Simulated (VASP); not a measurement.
Ca3PbO:

```xyz
5
Lattice="4.8470 0.0000 0.0000 0.0000 4.8470 0.0000 0.0000 0.0000 4.8470" Properties=species:S:1:pos:R:3 pbc="T T T"
Pb    0.0000    0.0000    0.0000
Ca    2.4235    2.4235    0.0000
Ca    2.4235    0.0000    2.4235
Ca    0.0000    2.4235    2.4235
O     2.4235    2.4235    2.4235
```

- Program: VASP 6.6.1
- Task: relaxation of cell and atoms
- Functional: vdW-DF2
- Potentials or basis: VASP PAW PBE potentials, release 64 (Pb_d, Ca_sv, O)
- Cutoff: 600 eV
- k mesh: 6 × 6 × 6
- Occupations: fermi-dirac, width 0.05 eV
- Spin: no spin polarisation

At the start: pressure 2.9 GPa; volume 22.77 Å³/atom.

Question: How do energy, volume and symmetry change on relaxing?

Answer: Over 3 steps the energy falls by 10.2 meV/atom and the volume is 23.96 Å³/atom (+5.2 %); space group Pm-3m (No. 221, to 0.05 Å).

The path:
| step | energy change (eV) | largest force (eV/Å) | pressure (GPa) | volume (Å³) |
| --- | --- | --- | --- | --- |
| 1 | 0.0000 | 0.0000 | 2.87 | 113.87 |
| 2 | -0.0499 | 0.0000 | -0.40 | 120.73 |
| 3 | -0.0510 | 0.0000 | 0.02 | 119.78 |

Final structure:
```yaml
crystal:
  lattice:
    - [4.92943, 0.00000, 0.00000]
    - [0.00000, 4.92943, 0.00000]
    - [0.00000, 0.00000, 4.92943]
  atoms:
    - { symbol: Pb, position: [0.00000, 0.00000, 0.00000] }
    - { symbol: Ca, position: [0.50000, 0.50000, 0.00000] }
    - { symbol: Ca, position: [0.50000, 0.00000, 0.50000] }
    - { symbol: Ca, position: [0.00000, 0.50000, 0.50000] }
    - { symbol: O, position: [0.50000, 0.50000, 0.50000] }
```

Caveat: the PAW data sets were made with another functional, which shifts forces and pressure a little.

Time and hardware: the vdW-DF2 cell relaxation behind this (5 atoms in its input) took 7.8 min of wall time on one MPI rank of Intel Xeon 6975P-C (Granite Rapids). Launch command: `mpirun -np 1 vasp_std > vasp.out`. The host was shared with other jobs.
